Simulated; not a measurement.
A 4-atom cell of Li3Sb started from a crystallographic database at its r2SCAN geometry, run at 2 levels of theory. Calculated for a static, non-magnetic cell.

The HSE06 input:
```yaml
crystal:
  lattice:
    - [0.0, 3.2714634315, 3.2714634315]
    - [3.2714634315, 0.0, 3.2714634315]
    - [3.2714634315, 3.2714634315, 0.0]
  atoms:
    - { symbol: Li, position: [0.25, 0.25, 0.25] }
    - { symbol: Li, position: [0.75, 0.75, 0.75] }
    - { symbol: Li, position: [0.5, 0.5, 0.5] }
    - { symbol: Sb, position: [0.0, 0.0, 0.0] }
kpoints:
  mp_grid: { grid: [6, 6, 6] }
  band_path:
    path:
      - [0.0, 0.0, 0.0]
      - [0.5, 0.0, 0.5]
      - [0.625, 0.25, 0.625]
      - [0.375, 0.375, 0.75]
      - [0.5, 0.5, 0.5]
      - [0.5, 0.25, 0.75]
      - [-0.072917, 0.0, 0.072917]
      - [0.0, 0.5, 0.5]
    npoints: 1
hamiltonian:
  xc: hse06
scf:
  occupations: { method: fixed }
  n_extra_bands: 5
output:
  forces: true
  stress: true
  eigenvalues: true
```

Main results, then, where recorded, the levels near the gap in eV from the Fermi energy (columns number the bands from 0), one row a point of the path (Γ, X, U, K, L, W, K–Γ (0.81), X):
```
Crystal: 4 atoms, lattice volume = 70.025 Å³
Symmetry: 48 space group operations
Space group: Fm-3m (ITA 225)
```
```
Basis set: ecut = 420 eV, 1363 PW (Γ)
k-points: 16 of 216
SCF 1 stopped early in 4 iterations: F = -7101.117019 eV  dr2 = 2.73e-6
Exchange kernel: α = 0.2500, screened, ω = 0.2079 Å⁻¹, Wigner–Seitz truncation, v(0) = 1046.9061 eV·Å³, q-mesh 6×6×6
SCF 2 stopped early in 5 iterations: F = -7105.858868 eV  dr2 = 1.37e-6
hybrid outer 1: dexx = +3.398e-3 eV, tail = 1.83e-5 eV
SCF 3 converged in 3 iterations: F = -7105.858858 eV  dr2 = 1.11e-9
hybrid outer 2: dexx = +6.118e-8 eV, tail = 5.07e-9 eV, Δε = 2.39e-3 eV
Free energy (F): -7105.858858 eV
Fermi energy:    5.251977 eV
--- Stress (GPa, compression-positive) ---
       -0.454777       0.000000       0.000000
        0.000000      -0.454777       0.000000
        0.000000       0.000000      -0.454777
  P = ⅓ Tr σ = -0.4548 GPa (-4.548 kbar)
```
```tsv
band_7	band_8	band_9	band_10	band_11	band_12	band_13	band_14
-30.073	-10.307	0.000	0.000	0.000	3.043	3.589	3.589
-30.072	-9.168	-3.735	-2.362	-2.362	1.196	3.609	7.969
-30.072	-9.191	-3.418	-3.241	-1.936	2.057	5.058	6.059
-30.072	-9.191	-3.418	-3.241	-1.936	2.057	5.058	6.059
-30.073	-9.490	-4.263	-0.705	-0.705	2.808	2.808	3.008
-30.072	-9.159	-3.155	-3.155	-2.715	3.585	4.013	5.782
-30.073	-10.220	-0.857	-0.435	0.008	3.291	3.741	4.020
-30.072	-9.168	-3.735	-2.362	-2.362	1.196	3.609	7.969
```

With HSE06 the valence top lies at K–Γ (0.81 of the way from K) and the conduction bottom at X, 1.19 eV higher; the smallest vertical gap, at Γ, is 3.04 eV.

PBE0. Against the first input these blocks differ (the band path and keys that only write files left aside):
```yaml
hamiltonian:
  xc: pbe0
```

```
Basis set: ecut = 420 eV, 1363 PW (Γ)
k-points: 16 of 216
SCF 1 stopped early in 4 iterations: F = -7101.116983 eV  dr2 = 2.73e-6
SCF 2 stopped early in 5 iterations: F = -7105.155682 eV  dr2 = 5.35e-6
hybrid outer 1: dexx = +5.776e-3 eV, tail = 2.71e-5 eV
SCF 3 converged in 3 iterations: F = -7105.155693 eV  dr2 = 1.67e-9
hybrid outer 2: dexx = +1.288e-7 eV, tail = 5.85e-9 eV, Δε = 4.31e-3 eV
Free energy (F): -7105.155693 eV
Fermi energy:    4.940773 eV
--- Stress (GPa, compression-positive) ---
       -0.439651       0.000000       0.000000
        0.000000      -0.439651       0.000000
        0.000000       0.000000      -0.439651
  P = ⅓ Tr σ = -0.4397 GPa (-4.397 kbar)
```
```tsv
band_7	band_8	band_9	band_10	band_11	band_12	band_13	band_14
-30.173	-10.421	0.000	0.000	0.000	3.659	4.221	4.221
-30.171	-9.275	-3.843	-2.427	-2.427	1.809	4.263	8.662
-30.172	-9.298	-3.522	-3.337	-1.990	2.686	5.733	6.744
-30.172	-9.298	-3.522	-3.337	-1.990	2.686	5.733	6.744
-30.172	-9.599	-4.383	-0.717	-0.717	3.434	3.434	3.641
-30.172	-9.264	-3.250	-3.250	-2.798	4.247	4.683	6.463
-30.172	-10.334	-0.886	-0.447	0.017	3.911	4.373	4.667
-30.171	-9.275	-3.843	-2.427	-2.427	1.809	4.263	8.662
```

PBE0 gives an indirect gap of 1.79 eV, from K–Γ (0.81 of the way from K) to X; the least direct gap is 3.66 eV at Γ. The mean stress, -0.4 GPa, is small, and the program warns that its thresholds are loose for a hybrid's stress.

Totals of different functionals can't be compared.

Spin-orbit coupling is left out, which matters wherever the heavy atoms make up the band edges.

Wall times with 4 atoms in the input: PBE band structure, 2 s; PBE relaxation, 2.1 s; r2SCAN relaxation, 4.6 s; PBE0 single point, 84 s; HSE06 single point, 84 s. They ran on 2 threads of Arm Neoverse V2. Launch command: `dft run input.yaml --threads 2 --pin off --max-ram 2211MiB --backend cpu --events-out ev --progress --plain --runs-dir out`. This isn't a like-for-like benchmark. The hosts were shared with other jobs. The program was a development build.
